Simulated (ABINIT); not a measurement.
HfSeS in ABINIT: the effect of functional

The system is HfSeS.

```xyz
3
Lattice="3.7020 0.0000 0.0000 -1.8510 3.2061 0.0000 0.0000 0.0000 6.2832" Properties=species:S:1:pos:R:3 pbc="T T T"
Hf    0.0000    0.0000    6.2085
Se    0.0000    2.1374    1.5236
S     1.8510    1.0687    4.8342
```

The cell comes from a database or a generator and needn't be the stable form of this composition.

Alike in all runs:

| Quantity | Value |
| --- | --- |
| Program | ABINIT 10.8.3 (patched build) |
| Task | band structure |
| Potentials or basis | JTH PAW PBE v2.0 |
| Cutoff | 653 eV |
| k mesh | 8 × 8 × 5 |
| Occupations | fermi-dirac, width 0.05 eV |
| Spin | no spin polarisation |

Problem. One run gave: gap on the mesh 0.86 eV; pressure 5.1 GPa; largest force 0.48 eV/Å. Which functional did it use?
A. r2SCAN
B. BLYP
C. AM05
D. LDA
E. SCAN

Solution. B.

```csv
functional,gap on the mesh (eV),pressure (GPa),largest force (eV/Å)
LDA,0.68,-3.9,0.24
PBEsol,0.74,-1.7,0.07
BLYP,0.86,5.1,0.48
AM05,0.76,-1.4,0.12
r2SCAN,1.15,0.4,0.05
SCAN,1.11,-0.5,0.89
```

Caveats: the PAW data sets were made with another functional, which shifts forces and pressure a little; spin-orbit coupling is left out, which moves the levels of the heavy elements; this functional lacks dispersion, which binds the layers, so the pressure and a relaxed spacing across them are unreliable (some runs).

Wall times with 3 atoms in the input: LDA band structure, 2 min; BLYP band structure, 2 min; AM05 band structure, 2.1 min; PBEsol band structure, 2.1 min; SCAN band structure, 6.3 min; r2SCAN band structure, 6.4 min. They ran on one thread of Arm Neoverse V2. Launch command: `abinit run.abi > log 2>&1`. This isn't a like-for-like benchmark. The hosts were shared, so the times are rough.
